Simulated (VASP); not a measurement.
Here is a VASP 6.6.1 calculation.

Contents of INCAR:

```
  PREC = Accurate
  ENCUT = 520
  EDIFF = 1E-7
  ISMEAR = -1
  SIGMA = 0.05
  LREAL = F
  LASPH = T
  NELM = 100
  ALGO = Normal
  ISIF = 2
  LWAVE = F
  LCHARG = F
  GGA = PE
  NBANDS = 23
```

The input KPOINTS:

```
regular mesh
0
Gamma
  8 8 2
```

POSCAR

```
SrMg2
1.0
    4.0521142918      0.0000000000      0.0000000000
   -2.0260571459      3.5092339158      0.0000000000
    0.0000000000      0.0000000000     14.9576510000
Sr Mg
2 4
Direct
    0.6666666667      0.3333333333      0.8179190000
    0.6666666667      0.3333333333      0.1820810000
    0.0000000000      0.0000000000      0.6329370000
    0.0000000000      0.0000000000      0.0000000000
    0.0000000000      0.0000000000      0.3670630000
    0.6666666667      0.3333333333      0.5000000000
```

Potentials or basis: VASP PAW PBE potentials, release 64 (Sr_sv, Mg).

The run is started by

```console
$ cat potpaw_PBE.64/Sr_sv/POTCAR potpaw_PBE.64/Mg/POTCAR > POTCAR
$ mpirun -np 1 vasp_std > vasp.out
```

Task: What does it give for the pressure?

Result: 0.0 GPa.

Task: Estimate the largest force.

Result: 0.127 eV/Å.

Forces in eV/Å, atoms in the order of the input:
```
Sr   0.000  0.000 -0.127
Sr   0.000  0.000  0.127
Mg   0.000  0.000  0.114
Mg   0.000  0.000  0.000
Mg   0.000  0.000 -0.114
Mg   0.000  0.000  0.000
```

The PBE single point behind this (6 atoms in its input) took 87 s of wall time on one MPI rank of Intel Xeon Platinum 8488C (Sapphire Rapids). The host was shared, so the time is rough.
